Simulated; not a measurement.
## Mo: the effect of functional

The system is Mo.

```xyz
1
Lattice="-1.5732 1.5732 1.5732 1.5732 -1.5732 1.5732 1.5732 1.5732 -1.5732" Properties=species:S:1:pos:R:3 pbc="T T T"
Mo    0.0000    0.0000    0.0000
```

The cell isn't the ideal one: volume scaled by 0.98.

Alike in all runs:

| Property | Result |
| --- | --- |
| Program | unnamed code |
| Task | single point |
| Potentials or basis | all-electron LAPW, scalar-relativistic |
| Cutoff | 252 eV (chosen from the basis error) |
| Basis error allowed | 0.001 eV/atom |
| k mesh | 12 × 12 × 12 |
| Occupations | fermi-dirac, width 0.05 eV |
| Spin | no spin polarisation |

```csv
functional,pressure (GPa)
LDA,-9.2
PBEsol,?
r2SCAN,0.9
```

**Question.** What does the run with functional PBEsol give?

**Answer.** Pressure -4.5 GPa.

Run times: 3 timed runs behind this took 4.8 to 8.6 s of wall time each, on one thread of Arm Neoverse N1 or Arm Neoverse V2. The hosts were shared, and the program was a development build.
